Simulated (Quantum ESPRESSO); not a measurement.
**TiPbO3: zone-centre phonons under several settings**

```
Pb Ti O
1.0
     3.87955    0.00000    0.00000
     0.00000    3.87955    0.00000
     0.00000    0.00000    4.28589
Pb Ti O
1 1 3
Direct
  0.00000 0.00000 0.12359
  0.50000 0.50000 0.58251
  0.50000 0.50000 0.99578
  0.50000 0.00000 0.49416
  0.00000 0.50000 0.49416
```

The cell is a database's computed one.

All runs used Quantum ESPRESSO 7.5; potentials PseudoDojo 0.4.1 SR PBE standard; k mesh 4 × 4 × 4, shifted; no spin polarisation; cutoff 1143 eV; occupations smeared at first, fixed for the response.

```csv
level,geometry,volume (Å³/atom),pressure (GPa),lowest optical mode without the field (cm⁻¹),highest optical mode without the field (cm⁻¹),sum of the Born charges (e)
PBE,relaxed cell,?,0.2,?,?,?
PBE,"given cell, atoms relaxed",12.90,3.1,97,671,0.01
```

Q: What stands in the row left open?

A: Volume 13.87 Å³/atom; lowest optical mode without the field 96 cm⁻¹; highest optical mode without the field 740 cm⁻¹; sum of the Born charges 0.00 e.

Caveats: the cell is more than 3 GPa from zero pressure, which shifts response properties (some runs).

Time and hardware: of two timed runs behind this (PBE phonon), the shorter took 23 min of wall time and the longer 31 min, on one thread of Arm Neoverse V1. The hosts were shared, so the times are rough.
